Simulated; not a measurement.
The system is HgS.

```
Hg S
1.0
     0.00000    2.92585    2.92585
     2.92585    0.00000    2.92585
     2.92585    2.92585    0.00000
Hg S
1 1
Cartesian
  0.0000 0.0000 0.0000
  4.3888 4.3888 4.3888
```

Measurements of this composition are mostly on another form, of space group No. 152.

Base run:

* Program: an electronic-structure code
* Functional: BLYP
* Potentials or basis: all-electron LAPW, scalar-relativistic
* Cutoff: 249 eV (chosen from the basis error)
* Basis error allowed: 0.001 eV/atom
* k mesh: 8 × 8 × 8
* Occupations: fermi-dirac, width 0.05 eV
* Spin: no spin polarisation

Its results: pressure 8.4 GPa.

Q: After a change of settings the same cell gave: pressure 5.9 GPa. Which change was it?
A. functional from BLYP to LDA; occupations from fermi-dirac, width 0.05 eV to gaussian, width 0.1 eV
B. functional from BLYP to PBE; occupations from fermi-dirac, width 0.05 eV to gaussian, width 0.023 eV
C. functional from BLYP to revPBE

A: C.

Timing: 6 timed runs behind this (inputs of 2 atoms) needed 22 to 38 s of wall time each (median 28 s), on one thread of Intel Xeon at 2.5 GHz (Skylake/Cascade Lake). The hosts were shared, so the times are rough. The program was a development build.
